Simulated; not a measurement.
## CuPd: the change of pressure with volume per atom

Periodic Kohn-Sham DFT of a crystal at fixed atoms; pressure and stress are positive in compression; the energy is the free energy less that of spherical unpolarised free atoms; site moments are those in the method's own spheres, positive along +z. The results are calculated, by an electronic-structure code.

Cell of the first row (space group Pm-3m, No. 221):
```
cell vectors (Å)
   2.9299     0.0000     0.0000
   0.0000     2.9299     0.0000
   0.0000     0.0000     2.9299
atoms (fractions of the cell vectors)
Cu  0.00000  0.00000  0.00000
Pd  0.50000  0.50000  0.50000
```

Settings of every row: method frozen-core PAW; functional PBEsol; relativity scalar; k mesh 12x12x12; filling fermi-dirac; smearing width 0.08 eV; wave cutoff 420 eV; paw set soft_2.

Atom start moment: 0 on all atoms.

Limits: PAW files made with PBE; the cell comes from a prototype or a list of computed structures and needn't be the stable phase.

```
row  volume per atom (Å³)  pressure (GPa)
  1                12.575           6.525
  2                12.906           1.206
  3                13.237               ?
  4                13.568          -7.205
  5                13.899         -10.498
```

Question: what pressure should row 3 give?

Worked fit of pressure. Take u = (V_r/V)^(2/3) − 1 with V_r = 13.237 Å³ an atom, which is twice the finite (Eulerian) strain; such expansions in the strain, on which the Birch-Murnaghan equation of state is built, carry the rest volume and the bulk modulus. The shown rows have u = 0.0348, 0.01703, -0.01633, -0.03201. Least squares give pressure = −3.337 + 252.143 × u + 893.87 × u² GPa; a straight line predicts inner rows, each left out in turn, worse (root mean square 0.58 against 0.027 GPa). The rows lie off it by 0.005, -0.010, 0.011, -0.006 (root mean square 0.0084 GPa). The pressure vanishes at u = 0.0127, or V = 12.99 Å³ an atom, and there the bulk modulus at fixed shape and fractions is B = −V dP/dV = (2/3)(1 + u) dP/du = 186 GPa. The withheld row has u = 0, so the fit gives −3.337 + 252.143 × (0) + 893.87 × (0)² = -3.337 GPa.

The calculation gave -3.334 GPa. The fit lies 0.003 GPa (0.018 % of the column's range) below it; its largest miss of a shown row is 0.011 GPa.

Time and hardware: 5 timed runs behind this (inputs of 2 atoms) took 3.6 to 13 s of wall time each (median 4 s), on one thread (processor not recorded). The program was a development build.
